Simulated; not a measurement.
Input and command of a plane-wave DFT calculation:

```yaml
crystal:
  lattice:
    - [3.1825784872, 0.0, 0.0]
    - [-1.5912892436, 2.7561938194, 0.0]
    - [0.0, 0.0, 28.517959583]
  atoms:
    - { symbol: "N", position: [0.3333333333, 0.6666666667, 0.2980577897] }
    - { symbol: Ga, position: [0.6666666667, 0.3333333333, 0.3204934925] }
    - { symbol: "N", position: [0.6666666667, 0.3333333333, 0.3889728859] }
    - { symbol: Ga, position: [0.3333333333, 0.6666666667, 0.4114085887] }
    - { symbol: "N", position: [0.3333333333, 0.6666666667, 0.4822017115] }
    - { symbol: Ga, position: [0.6666666667, 0.3333333333, 0.5016172339] }
    - { symbol: "N", position: [0.6666666667, 0.3333333333, 0.5735340461] }
    - { symbol: Ga, position: [0.3333333333, 0.6666666667, 0.5934514925] }
    - { symbol: C, position: [0.0, 0.5, 0.6551669878], spin: 1.0 }
    - { symbol: H, position: [0.0, 0.5, 0.6937391723] }
basis:
  ecutwfc: 420
kpoints:
  mp_grid: { grid: [9, 9, 1] }
hamiltonian:
  xc: pbesol
scf:
  occupations: { method: gaussian, width: 0.05 }
output:
  forces: true
  eigenvalues: true
  populations: true
magnetization:
  spin_polarized: true
relax:
  adjacent_minimum: "off"
  f_tol: 0.03
  max_steps: 70
  constraints: [{ sites: [0, 1, 2, 3] }]
efield:
  axis: 3
  dipole_correction: true
  ramp_width: 0.04
```

```bash
dft run input.yaml --threads 2 --pin off --max-ram 5120MiB --backend cpu --events-out ev --progress --plain --runs-dir out
```

Processor: Intel(R) Xeon(R) 6975P-C (Granite Rapids), 2 threads, on a host shared with other jobs.

Q: Estimate time, memory and problem size.

A: About 2.8 min on 2 threads of Intel(R) Xeon(R) 6975P-C (Granite Rapids) (shared host), peak memory 0.86 GiB. It solves 49 bands at 25 k points (the mesh reduced by symmetry) with about 4931 plane waves, in 95 SCF iterations over 7 ionic steps.
